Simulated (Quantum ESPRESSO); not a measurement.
**GaNi under changes of volume**

One of the cells (12.019 Å³/atom); the others are scaled copies at fixed shape and fractional positions:

```xyz
2
Lattice="2.8860 0.0000 0.0000 0.0000 2.8860 0.0000 0.0000 0.0000 2.8860" Properties=species:S:1:pos:R:3 pbc="T T T"
Ga    0.0000    0.0000    0.0000
Ni    1.4430    1.4430    1.4430
```

- Program: Quantum ESPRESSO 7.5
- Functional: PBE
- Potentials or basis: SSSP 1.3 efficiency PBE
- Cutoff: 952 eV
- Density cutoff: 7619 eV
- k mesh: 9 × 9 × 9
- Occupations: fermi-dirac, width 0.05 eV
- Spin: collinear spin, ferromagnetic start
- Starting moments: [0.0, 1.0] μB

```csv
volume (Å³/atom),energy over the lowest point (meV/atom),pressure (GPa)
11.298,61.63,18.5
11.538,37.01,13.7
11.778,19.22,9.4
12.019,7.56,5.6
12.259,?,?
12.499,0.00,-0.8
12.740,2.98,-3.5
```

Task: What does the run at 12.259 Å³/atom give?

Result: Energy over the lowest point 1.35 meV/atom; pressure 2.2 GPa.

Worked out: A Birch-Murnaghan fit of order 3 (a polynomial in V^(-2/3)) to the other rows has its minimum at 12.45 Å³/atom with B0 = V·E''(V) = 153 GPa and B' = 5.0. It gives 1.36 meV/atom at 12.259 Å³/atom, against the run's 1.35, and -dE/dV = 2.5 GPa, against 2.2.

Energies are extrapolated to zero smearing.

Cost: 7 timed runs behind this (PBE single point; inputs of 2 atoms) took 64 to 98 s of wall time each (median 86 s), on 2 MPI ranks of Arm Neoverse V1. Launch command: `OMP_NUM_THREADS=1 mpirun -n 2 pw.x -nk 2 -in pw.in > pw.out`. The hosts were shared with other jobs.
